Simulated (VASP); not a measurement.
NiO2: relaxation of cell and atoms with PBE

The system is NiO2.

```
CELL_PARAMETERS angstrom
2.79878 0.00000 0.00000
-1.39939 2.42382 0.00000
0.00000 0.00000 4.61827
ATOMIC_POSITIONS crystal
Ni 0.00000 0.00000 0.50000
O 0.33333 0.66667 0.29396
O 0.66667 0.33333 0.70604
```

The cell comes from a database or a generator and needn't be the stable form of this composition.

- Program: VASP 6.6.1
- Task: relaxation of cell and atoms
- Functional: PBE
- Potentials or basis: VASP PAW PBE potentials, release 64 (Ni, O)
- Cutoff: 600 eV
- k mesh: 8 × 8 × 5
- Occupations: fermi-dirac, width 0.05 eV
- Spin: collinear spin, ferromagnetic start
- Starting moments: [1.0, 0.0, 0.0] μB
- Target pressure: 10 GPa
- Further INCAR settings: ALGO = Fast; EDIFF = 1e-06; IBRION = 2; EDIFFG = -0.02; NSW = 60; ISIF = 3
- Target pressure: 10 GPa

| Item | Value |
| --- | --- |
| Relaxed volume | 9.08 Å³/atom |
| Relaxed cell | a = 2.793 Å, b = 2.793 Å, c = 4.031 Å, α = 90.00°, β = 90.00°, γ = 120.00° |
| Space group after relaxing (to 0.05 Å) | P-3m1 (No. 164) |
| Energy change on relaxing (the enthalpy is what falls) | +38.0 meV/atom |
| Ionic steps | 10 |
| Pressure after relaxing | 9.8 GPa |
| Band gap on the k mesh | 0.81 eV, indirect (least direct gap 0.97 eV) |
| Net moment | 0.00 μB per cell |
| Valence electrons inside the program's atomic spheres | Ni 9.55; O 4.93 |

Forces on the atoms (eV/Å):
```
Ni   0.000  0.000  0.000
O    0.000  0.000 -0.003
O    0.000  0.000  0.003
```

Step by step:
```
step  energy change (eV)  largest force (eV/Å)  pressure (GPa)  volume (Å³)
   1              0.0000                0.0262            3.36        31.33
   2              0.1101                0.9530           17.20        29.41
   3              0.0449                0.5376           10.92        30.21
   4              0.0533                0.4406           10.95        29.54
   5              0.1138                0.1782           13.88        27.55
   6              0.1483                0.0766           14.82        26.92
   7              0.1187                0.7946           -1.07        28.00
   8              0.1170                0.2176            9.28        27.26
   9              0.1146                0.0410            9.88        27.22
  10              0.1141                0.0026            9.78        27.23
```

Final structure:
```
CELL_PARAMETERS angstrom
2.79271 0.00000 0.00000
-1.39636 2.41856 0.00000
0.00000 0.00000 4.03147
ATOMIC_POSITIONS crystal
Ni 0.00000 0.00000 0.50000
O 0.33333 0.66667 0.26631
O 0.66667 0.33333 0.73369
```

Levels at points of the mesh, in eV from the valence-band top:
Spin up:
| k point | band 9 | band 10 | band 11 | band 12 | band 13 | band 14 |
| --- | --- | --- | --- | --- | --- | --- |
| (0.00, 0.00, 0.00) | -1.19 | -0.68 | -0.24 | 1.97 | 1.97 | 8.16 |
| (0.50, 0.00, 0.00) | -1.97 | -1.87 | -1.18 | 1.36 | 2.10 | 12.86 |
Spin down:
```tsv
k point	band 7	band 8	band 9	band 10	band 11	band 12	band 13	band 14	band 15	band 16
(0.00, 0.00, 0.00)	-2.34	-1.19	-1.19	-0.68	-0.24	1.97	1.97	8.16	11.05	18.01
(0.50, 0.00, 0.00)	-3.11	-2.80	-1.97	-1.87	-1.18	1.36	2.10	12.86	13.22	15.59
```

Run time: 6.8 min on 1 thread of AMD EPYC 7R43 64-Core Processor (Zen 3), on a shared host, peak memory 0.18 GiB.

Caveat: the cell is relaxed towards a set pressure, so the enthalpy falls and the energy may rise; an odd mesh through Γ misses points on the zone boundary, where band edges often lie. Expect the measured gap to be larger: semilocal functionals such as PBE lack the derivative discontinuity.
